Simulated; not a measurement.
Runs of the program on CaMn2As2. Symmetry: P-3m1, No. 164, trigonal system. The conventional cell has a = 4.000 Å, b = 4.000 Å, c = 6.996 Å, α = 90.00°, β = 90.00°, γ = 120.00°. Around As (site symmetry 3m) lie 4 Mn at 2.41 to 2.44 Å. Mn (site symmetry 3m) is surrounded by 4 As at 2.41 to 2.44 Å. Around Ca (site symmetry -3m) lie 6 As at 2.99 Å. The cell is a database's computed one.

| spin | k mesh | gap on the mesh (eV) | pressure (GPa) | moment (μB) | largest force (eV/Å) |
| --- | --- | --- | --- | --- | --- |
| collinear, random start | 8 × 8 × 4 | none | 0.2 | 0.00 | 0.36 |
| collinear, antiferromagnetic start | 8 × 8 × 4 | none | 0.2 | 0.00 | 0.36 |
| off | 8 × 8 × 4 | none | -11.1 | - | 1.28 |
| collinear, ferrimagnetic start | 8 × 8 × 4 | none | 0.2 | 0.00 | 0.36 |
| non-collinear, random start | 6 × 6 × 3 | none | 0.2 | 0.00 | (a) |

Alike in all rows: task single point; level PBEsol; potentials or basis built-in PAW; cell as given; cutoff (eV) 420; smearing fermi-dirac 0.05 eV.

Problem. Fill in the values left out.

Solution. (a) 0.37.

Caveats: the PAW data sets come from PBE, with cores solved anew for the run's functional, which leaves a small shift of forces and pressure; the starting moments weren't kept (some runs); forces of over 1 eV/Å show positions far from the minimum, so gaps and moduli don't describe the material at rest (some runs).

A k mesh can miss the band edges, and the runs leave out spin-orbit coupling on As.

A gap of «none» marks a metal or a gap under the smearing width.

Run times: 5 timed runs behind this (PBEsol single point; inputs of 5 atoms) needed 6.3 s to 2.3 min of wall time each (median 32 s), on one thread of Intel Xeon at 2.3 GHz. Launch command: `dft run input.yaml --threads 1 --pin off --max-ram 3584MiB --backend cpu --events-out ev --progress --plain --runs-dir out`. The hosts were shared with other jobs. The program was a development build.
